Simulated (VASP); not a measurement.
A run of VASP 6.6.1 is set up as follows.

File INCAR:

```
  ALGO = Normal
  EDIFF = 1E-6
  ENCUT = 520
  ISIF = 2
  ISMEAR = -1
  LASPH = True
  LCHARG = False
  LMIXTAU = True
  LREAL = False
  LWAVE = False
  METAGGA = RSCAN
  NELM = 100
  PREC = Accurate
  SIGMA = 0.05
```

File KPOINTS:

```
k-points
0
Gamma
  8 8 8
```

The input POSCAR:

```
InTe
1.0
    0.0000000000      3.0800000000      3.0800000000
    3.0800000000      0.0000000000      3.0800000000
    3.0800000000      3.0800000000      0.0000000000
Te In
1 1
Direct
    0.5000000000      0.5000000000      0.5000000000
    0.0000000000      0.0000000000      0.0000000000
```

The input KPOINTS_OPT:

```
path GXWKGLUWLK,UX
20
line-mode
reciprocal
 0.0000000000  0.0000000000  0.0000000000  G
 0.5000000000  0.0000000000  0.5000000000  X

 0.5000000000  0.0000000000  0.5000000000  X
 0.5000000000  0.2500000000  0.7500000000  W

 0.5000000000  0.2500000000  0.7500000000  W
 0.3750000000  0.3750000000  0.7500000000  K

 0.3750000000  0.3750000000  0.7500000000  K
 0.0000000000  0.0000000000  0.0000000000  G

 0.0000000000  0.0000000000  0.0000000000  G
 0.5000000000  0.5000000000  0.5000000000  L

 0.5000000000  0.5000000000  0.5000000000  L
 0.6250000000  0.2500000000  0.6250000000  U

 0.6250000000  0.2500000000  0.6250000000  U
 0.5000000000  0.2500000000  0.7500000000  W

 0.5000000000  0.2500000000  0.7500000000  W
 0.5000000000  0.5000000000  0.5000000000  L

 0.5000000000  0.5000000000  0.5000000000  L
 0.3750000000  0.3750000000  0.7500000000  K

 0.6250000000  0.2500000000  0.6250000000  U
 0.5000000000  0.0000000000  0.5000000000  X
```

Potentials or basis: VASP PAW PBE potentials, release 64 (Te, In_d).

Run with:

```sh
$ cat potpaw_PBE.64/Te/POTCAR potpaw_PBE.64/In_d/POTCAR > POTCAR
$ mpirun -np 1 vasp_std > vasp.out
```

(1) Predict the band gap along the path.

(2) What does it give for the pressure?

Answers

(1) none (metal or under the smearing width).

(2) 2.0 GPa.

Caveat: the PAW data sets were made with another functional, which shifts forces and pressure a little; spin-orbit coupling is left out, which moves the levels of the heavy elements.

The rSCAN band structure behind this (2 atoms in its input) took 3.5 min of wall time on one MPI rank of Intel Xeon Platinum 8488C (Sapphire Rapids). The host was shared with other jobs, which can slow a run.
